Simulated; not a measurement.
# Lattice dynamics at Γ of LaOF (R-3m)

Perturbation theory with PBEsol on the PBEsol cell, ground state and force constants on a 6×6×6 mesh. No spin polarisation and no zero-point or thermal motion.

The symmetry is R-3m (No. 166, trigonal); a = 4.013 Å, c = 20.070 Å in the conventional setting, 15.55 Å³ an atom. Around La lie 4 O at 2.38–2.40 Å and 4 F at 2.56–2.59 Å; around O lie 4 La at 2.38–2.40 Å; around F lie 4 La at 2.56–2.59 Å.

```xyz
6
Lattice="2.0066 1.1585 6.6900 -2.0066 1.1585 6.6900 0.0000 -2.3171 6.6900" Properties=species:S:1:pos:R:3 pbc="T T T"
La    0.0000    0.0000    5.1830
La    0.0000    0.0000   14.8871
O     0.0000    0.0000    7.5642
O     0.0000    0.0000   12.5058
F     0.0000    0.0000    2.5885
F     0.0000    0.0000   17.4816
```

Optical modes without the longitudinal term:
```
ω (cm⁻¹)  degeneracy  IR intensity, summed over the level ((D/Å)²/amu)
     101           2                                              0.00
     184           1                                              0.00
     210           1                                             18.10
     210           2                                             31.22
     253           2                                              0.00
     291           1                                              0.00
     331           2                                             30.64
     374           2                                              0.00
     393           1                                              0.00
     453           1                                              5.58
```

All optical modes at Γ are real, from 101 to 453 cm⁻¹ without the longitudinal term; this says nothing of other wave vectors. With the long-range field the highest mode reaches 529 cm⁻¹. Of the real levels 4 are infrared active, the strongest at 210 cm⁻¹.

The electronic dielectric tensor ε∞ is 3.78 along x and y, 3.47 along z. With the ions relaxed, ε⁰ is 15.0 along x and y, 13.5 along z. Born charges, averaged over directions: La +3.97, O -2.44, F -1.53 e. The program notes that the ground state's band table doesn't vouch for all the bands that the response reads.

For comparison, on the r2SCAN cell the mean ε∞ is 3.41 with r2SCAN (ground state on 6×6×6; least gap 4.67 eV in its run on 8×8×8 and the special points), 3.61 with PBE.

Spin-orbit coupling is left out.

Time and hardware: 8 timed runs behind this took 6.5 to 43 s of wall time each (median 26 s), on 2 threads of AMD EPYC 7R13 (Zen 3), plus one NVIDIA H100 GPU for 3 of the runs. Of these: PBE band structure (6 atoms), 6.5 s on 2 threads; r2SCAN single point (6 atoms), 13 s on 2 threads; PBE relaxation (6 atoms), 24 s on 2 threads; PBEsol relaxation (6 atoms), 26 s on 2 threads; PBEsol phonon run, 28 s on one NVIDIA H100 GPU, with 2 threads; r2SCAN relaxation (6 atoms), 31 s on 2 threads. This isn't a like-for-like benchmark. The hosts were shared, and the program was a development build.
